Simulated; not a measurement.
NiTe2 (Melonite):

```xyz
3
Lattice="3.8610 0.0000 0.0000 -1.9305 3.3437 0.0000 0.0000 0.0000 5.2970" Properties=species:S:1:pos:R:3 pbc="T T T"
Te    1.9305    1.1146    3.9727
Te    0.0000    2.2291    1.3242
Ni    0.0000    0.0000    0.0000
```

Base run:

```yaml
Program: an electronic-structure code
Functional: PBEsol
Potentials_or_basis: all-electron LAPW, scalar-relativistic
Cutoff: 270 eV
Density_cutoff: 1081 eV
Basis_error_allowed: 0.002 eV/atom
k_mesh: 8 × 8 × 5
Occupations: fermi-dirac, width 0.05 eV
Spin: collinear spin, ferromagnetic start
Starting_moments: "[0.0, 0.0, 1.0] μB"
Hubbard_terms: Ni d U = 6 eV
```

Its results: pressure -2.8 GPa; net moment 0.33 μB per cell; largest force 0.178 eV/Å.

**Question.** The run is repeated on the same cell with these changes: functional from PBEsol to LDA; hubbard terms from Ni d U = 6 eV to none. What comes out?

**Answer.** Pressure -5.3 GPa; net moment 0.00 μB per cell; largest force 0.374 eV/Å.

Several settings changed at once, so the effect can't be laid on one alone.

Caveats: the magnetic state may not be the lowest (some runs); U is the effective U less J, on atomic orbitals that reach past the spheres (some runs); the U is typed as a test and isn't derived for this compound (some runs).

Not every run made on this cell is shown here.

Of two timed runs behind this (inputs of 3 atoms), the shorter took 21 s of wall time and the longer 34 s, on 4 threads of Arm Neoverse V2. Of these: LDA band structure, 21 s. Launch command: `dft run input.yaml --threads 4 --pin off --max-ram 12288MiB --backend cpu --events-out ev --progress --plain --runs-dir out`. The hosts were shared, so the times are rough. The program was a development build.
